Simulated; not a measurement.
# InGaP2 (R3m): band structure with HSE06

Aim: the band structure of InGaP2 with HSE06.

Program: an electronic-structure code. These are calculated values, not measurements. Logs are shortened: lines on timing, memory, paths and dates and some standing lists are left out, and cuts for length are marked.

## Step 1: The structure

Symmetry: R3m, No. 160, trigonal system. The conventional cell has a = 4.055 Å, b = 4.055 Å, c = 19.903 Å, α = 90.00°, β = 90.00°, γ = 120.00°. Around In (site symmetry 3m) lie 4 P at 2.52 to 2.58 Å. Around Ga (site symmetry 3m) lie 4 P at 2.38 to 2.45 Å. Around P (site symmetry 3m) lie 3 Ga at 2.45 Å and 1 In at 2.58 Å. P (site symmetry 3m) is surrounded by 1 Ga at 2.38 Å and 3 In at 2.52 Å.

The cell comes from a database or a generator and needn't be the stable form of this composition.

## Step 2: Band structure, HSE06

File input:

```
crystal:
  lattice:
    - [2.0273717651, 1.1705036343, 6.6343427726]
    - [-2.0273717651, 1.1705036343, 6.6343427726]
    - [0.0, -2.3410072687, 6.6343427726]
  atoms:
    - { symbol: In, position: [0.499753, 0.499753, 0.499753] }
    - { symbol: Ga, position: [0.999781, 0.999781, 0.999781] }
    - { symbol: P, position: [0.370042, 0.370042, 0.370042] }
    - { symbol: P, position: [0.880425, 0.880425, 0.880425] }
hamiltonian:
  xc: hse06
  pseudopotentials: { kind: paw }
kpoints:
  mp_grid: { grid: [6, 6, 6] }
  band_path:
    path:
      - [[0.0, 0.0, 0.0], [0.5, 0.0, 0.0], [0.5, 0.1874185951, -0.1874185951]]
      - [[0.8125814049, 0.5, 0.1874185951], [0.5, 0.5, 0.5], [0.0, 0.0, 0.0], [0.3437092976, 0.0, -0.3437092976]]
      - [[0.6562907024, 0.3437092976, 0.0], [0.5, 0.5, 0.0], [0.6562907024, 0.6562907024, 0.1874185951], [0.5, 0.5, 0.5]]
      - [[0.5, 0.0, 0.0], [0.8125814049, 0.3437092976, 0.3437092976]]
    npoints: 4
scf:
  occupations: { method: fermi_dirac, width: 0.05 }
  n_extra_bands: 10
output:
  forces: true
  stress: true
  eigenvalues: true
  fatbands: false
```

Potentials or basis: built-in PAW.

Standard output:

```text
Warning: output.stress: scf.convergence.dr2_threshold = 1e-7 eV (the SCF's general default) is looser than the 4e-10 eV advised for a printed stress (1e-10 eV for each atom of the cell: 4). What an SCF threshold leaves in a stress goes as its square root, and in the free energy as the threshold itself, and one threshold admits the most on a small cell: of the crystals measured, under no hybrid functional and no lock of the moments, on runs that ended without the residual-converged pass, on stresses that held no estimate of that error, the worst erred by over 100 MPa in a component at 1e-7 eV an atom and by under 5 at 1e-10. Set scf.convergence.dr2_threshold to 4e-10 eV or tighter. The threshold is an SCF's pass mark: one that does not reach it within its budget of iterations ends unconverged, or closes short of it on a stop that the run arms, and scf.convergence.dr2_threshold's page says what that costs each kind of run
Warning: output.stress: scf.exx.energy_threshold = 1e-6 eV is looser than the 4e-8 eV advised for a stress under a hybrid functional (1e-8 eV for each atom of the cell: 4). Every SCF of the exchange loop can meet its threshold on dr2 while the loop round them stops early: no threshold on dr2 bounds what that leaves in the stress. Set scf.exx.energy_threshold to 4e-8 eV or tighter. The threshold is the loop's pass mark: a loop that does not reach it within its budget of cycles ends unconverged, and scf.exx.energy_threshold's page has the law
basis.fft_grid_basis auto: the FFT boxes are laid along the combinations [[1, 0, -1], [0, 1, -1], [0, 0, 1]] of the cell's own vectors, 4.055, 4.055 and 7.035 Å long. The dense box has 30×30×48 points. Along the cell's own vectors, as sized, it would have 48×48×48, 2.56 times as many. Of the 6 symmetry operations that the crystal satisfies within crystal.symmetry.tolerance (time reversal apart; of a slab, those that keep its plane) the dense box along the cell's own vectors carries 6, and the one as laid loses 4 of those. basis.fft_grid_basis: typed keeps the cell's own vectors: state it where this run's energies or levels are differenced outside the engine with another run's, or held beside a run that keeps those vectors.
scf.n_extra_bands = 10 over 18 filled bands (N_el = 36.0): the run solves 28 bands
GPUs: using 1 of 1 available (devices: 1).
Engine: dft, x86_64-unknown-linux-gnu
Pseudopotentials: kind: paw
Pseudopotential: In, paw, valence charge 13, recommended cutoff 420 eV (normal), In.paw
Pseudopotential: Ga, paw, valence charge 13, recommended cutoff 420 eV (normal), Ga.paw
Pseudopotential: P, paw, valence charge 5, recommended cutoff 420 eV (normal), P.paw
Functional definition: HSE06
  parameter a = 0.25
  parameter omega = 0.11/bohr
  exchange = pbe_x - a*pbe_x_sr(omega) + a*exact_x_sr(omega)
  correlation = pbe_c
device memory: the entry about to start is reckoned to put 1.1 GiB on a device that reports 56.2 GiB free (of which the cap on the GPU budget leaves the run 18.0 GiB)
GPU FFT provider: cuFFT
GPU libraries: cuBLAS 13.8.2, cuFFT 12.4.0, cuSOLVER 12.3.4
Crystal: 4 atoms, lattice volume = 94.462 Å³
Basis set: ecut = 420 eV, 1853 PW (Γ), FFT grids on a1−a3, a2−a3, a3, exchange–correlation on 60×60×96 points (8 copies of the dense FFT grid, shifted against one another)
Bands: 28, of which v1, the nominal top of the filled ones, is band 18 counted from 1 (17 counted from 0)
Symmetry: 6 space group operations
Space group: R3m (ITA 160), of the structure as read, at distance tolerance 4.6e-5 Å
k-points: 32 of 216 (time reversal used)
Non-local potential: In, projectors of the file, l = 0: 2, l = 1: 2, l = 2: 2, l = 3: 2
Non-local potential: Ga, projectors of the file, l = 0: 2, l = 1: 2, l = 2: 3, l = 3: 1
[... 58 lines left out ...]
SCF 3 converged in 5 iterations: F = -10898.948582 eV  dr2 = 1.79e-9
  Residual-converged pass: ⟨swp⟩=3.0  Hψ=1727  notcnv=0  max |occ|·‖R‖ = 6.1e-7 eV (tolerance 6.3e-7 eV)  dr2=1.79e-9  dr2_onsite=1.12e-10  max |Δocc| = 1.2e-15
hybrid outer 2: dexx = +6.687e-7 eV, tail = 1.67e-8 eV, Δε = 2.16e-3 eV (about 6.01e-5 eV left of the loop's levels), ΔF = 5.83e-3 eV/Å (tail 6.84e-4)
device memory: the entry about to start is reckoned to put 0.6 GiB on a device that reports 54.7 GiB free (of which the cap on the GPU budget leaves the run 18.0 GiB)
NSCF: frozen V_eff on 40 k-points, pencils in batches of 32, up to order 124
hybrid SCF converged: 2 outer / 13 inner (+5 warm-up), last move |dexx| = 6.69e-7 eV, tail = 1.67e-8 eV
Stability not checked: this state was not tested for a lower state beside it, because the functional holds exact exchange (a hybrid, or Hartree-Fock), whose exchange loop this test does not read (fock_operator; see scf.lower_state_search)
Free energy (F): -10898.948582 eV
Frozen-core exchange: fock
Harris-Foulkes:  -10898.948582 eV  (|F-HF|=1.19e-9)
Internal energy: -10898.948582 eV  (E = F + TS)
E sigma→0 (E₀):  -10898.948582 eV
Entropy (-TS):   -0.000000 eV (-0.000 meV/atom)
Fermi energy:    6.921088 eV
--- Per-component energies (eV) ---
  E_band       = -190.737595
  E_kinetic    = 496.405504
  E_local      = -3669.256383  (includes V_loc(G=0)·N_el)
  E_nonlocal   = 861.246283
  E_hartree    = 1602.701821
  E_xc         = -325.346209
  E_vxc        = -222.826299  (∫ρ·V_xc dr)
  E_exx        = -96.476937  (= α·E_x^exact, valence–valence)
  E_paw        = -7276.774836  (= ΣΔE_a)
  E_vpaw       = -668.756050  (= ΣTr[D̂ρ^β])
  E_aug_tail   = -0.000082  (compensation charges beyond the density's cutoff)
  E_ewald      = -2491.919914
  E_core_change = 0.472171  (= ΣΔE_core)
  E_smearing   = -0.000000  (= −TS)
  E_closure    = -0.000000  (closes the sum)
  Σ components = -10898.948582   (vs F -10898.948582, Δ=0.00e0)
--- Forces (eV/Å), atoms counted from 1 ---
  atom   1  In     0.00000000     0.00000000    -0.02885828
  atom   2  Ga     0.00000000     0.00000000    -0.01903189
  atom   3  P      0.00000000    -0.00000000     0.09360149
  atom   4  P      0.00000000     0.00000000    -0.04563442
  max |Σ_I F_I| component: 7.69e-5 eV/Å
--- Stress (GPa, compression-positive) ---
       -1.861242       0.000000       0.000000
        0.000000      -1.861242       0.000000
        0.000000       0.000000      -1.868333
  P = ⅓ Tr σ = -1.8636 GPa (-18.636 kbar)
--- Band table (eV; the first three rows and the last of 32) ---
  k-point 0: bands = ["-11.0862", "-11.0395", "-11.0395", "-10.9785", "-10.9785", "-9.7099", "-9.6598", "-9.6598", "-9.5052", "-9.5052", "-6.8116", "-4.8702", "-0.3887", "4.9720", "4.9720", "6.0661", "6.2255", "6.2255", "7.5661", "8.6168", "10.8846", "10.8846", "10.9505", "11.8830", "11.8830", "14.6937", "15.4800", "16.7186"]
  k-point 1: bands = ["-11.0835", "-11.0446", "-11.0342", "-10.9808", "-10.9777", "-9.7281", "-9.6540", "-9.6428", "-9.5145", "-9.5029", "-6.4975", "-4.6673", "-0.2059", "3.3783", "4.2880", "4.6494", "5.6555", "5.6751", "8.9815", "9.7284", "10.5417", "11.4439", "11.7136", "11.9542", "12.7178", "14.6521", "15.1337", "16.5262"]
  k-point 2: bands = ["-11.0821", "-11.0513", "-11.0246", "-10.9852", "-10.9750", "-9.7783", "-9.6283", "-9.6141", "-9.5297", "-9.4923", "-5.6406", "-4.2809", "-0.1499", "1.7528", "2.3550", "4.1457", "4.4687", "4.8387", "9.1209", "9.9564", "10.8160", "12.4695", "12.5796", "13.0456", "14.1839", "14.3595", "15.1054", "15.7790"]
  k-point 31: bands = ["-11.0858", "-11.0393", "-11.0393", "-10.9784", "-10.9784", "-9.7123", "-9.6602", "-9.6602", "-9.5053", "-9.5053", "-6.2206", "-5.8910", "2.0794", "2.4621", "5.2133", "5.2133", "5.8210", "5.8210", "8.1504", "9.3678", "11.3978", "11.3978", "11.9180", "12.1899", "12.1899", "13.5062", "15.7429", "15.7429"]
```

It took 3.1 min on 1 × NVIDIA H100 80GB HBM3 with 2 threads of AMD EPYC 7R13 (Zen 3), shared host; peak memory 5 GiB.

What came out:

* Free energy: -10898.9486 eV
* Pressure: -1.9 GPa
* Largest force: 0.094 eV/Å
* Band gap on the k mesh: 1.34 eV, direct
* Band gap along the path: 1.34 eV, direct

Forces on the atoms (eV/Å):
```
In   0.000  0.000 -0.029
Ga   0.000  0.000 -0.019
P    0.000  0.000  0.094
P    0.000  0.000 -0.046
```

Levels at the corners of the path, in eV from the valence-band top:
```csv
point,band 16,band 17,band 18,band 19,band 20,band 21
Γ,-0.16,0.00,0.00,1.34,2.39,4.66
L,-3.07,-2.28,-1.74,2.73,3.59,5.25
B1,-3.52,-2.24,-1.97,3.34,3.47,5.66
B,-3.52,-2.24,-1.97,3.34,3.47,5.66
Z,-1.01,-0.40,-0.40,1.92,3.14,5.17
Γ,-0.16,0.00,0.00,1.34,2.39,4.66
X,-3.43,-2.34,-1.96,3.11,4.34,4.98
Q,-3.43,-2.34,-1.96,3.11,4.34,4.98
F,-2.68,-1.17,-1.09,1.98,2.36,2.75
P1,-2.62,-1.79,-1.22,2.27,2.76,3.09
Z,-1.01,-0.40,-0.40,1.92,3.14,5.17
L,-3.07,-2.28,-1.74,2.73,3.59,5.25
P,-2.62,-1.79,-1.22,2.27,2.76,3.09
```

Caveat: spin-orbit coupling is left out, which moves the levels of the heavy elements; the PAW data sets come from PBE, with cores solved anew for the run's functional, which leaves a small shift of forces and pressure; the thresholds are loose for stress.
